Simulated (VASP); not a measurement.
Crystal: Te2Pd (Merenskyite).

```
CELL_PARAMETERS angstrom
3.99213 0.00000 0.00000
-1.99606 3.45729 0.00000
0.00000 0.00000 5.05201
ATOMIC_POSITIONS crystal
Te 0.33333 0.66667 0.26665
Te 0.66667 0.33333 0.73335
Pd 0.00000 0.00000 0.00000
```

The cell isn't the ideal one: a relaxed cell with its volume scaled by 0.94.

| Property | Result |
| --- | --- |
| Program | VASP 6.6.1 |
| Task | relaxation of shape and atoms at fixed volume |
| Functional | rev-vdW-DF2 |
| Potentials or basis | VASP PAW PBE potentials, release 64 (Te, Pd) |
| Cutoff | 600 eV |
| k mesh | 12 × 12 × 7 |
| Occupations | methfessel-paxton, width 0.1 eV |
| Spin | no spin polarisation |

At the start: pressure 6.2 GPa; volume 23.24 Å³/atom.

Where does the relaxation end?

Over 4 steps the energy falls by 7.0 meV/atom; space group P-3m1 (No. 164, to 0.05 Å).

Step by step:
```csv
step,energy change (eV),largest force (eV/Å),pressure (GPa)
1,0.0000,0.4312,6.20
2,-0.0156,0.2213,5.37
3,-0.0210,0.0333,4.55
4,-0.0211,0.0001,4.64
```

Final structure:
```cif
data_structure
_symmetry_space_group_name_H-M 'P 1'
_symmetry_Int_Tables_number 1
_cell_length_a 4.0141
_cell_length_b 4.0141
_cell_length_c 4.9969
_cell_angle_alpha 90.000
_cell_angle_beta 90.000
_cell_angle_gamma 120.000
_cell_volume 69.73
loop_
_atom_site_label
_atom_site_type_symbol
_atom_site_fract_x
_atom_site_fract_y
_atom_site_fract_z
_atom_site_occupancy
Te1 Te 0.33333 0.66667 0.27500 1
Te2 Te 0.66667 0.33333 0.72500 1
Pd1 Pd 0.00000 0.00000 0.00000 1
```

Caveat: the PAW data sets were made with another functional, which shifts forces and pressure a little.

A run of the rev-vdW-DF2 relaxation behind this (3 atoms in its input) took 14 min on one MPI rank of AMD EPYC 7571. Command: `mpirun -np 1 vasp_std > vasp.out`. The host was shared with other jobs.
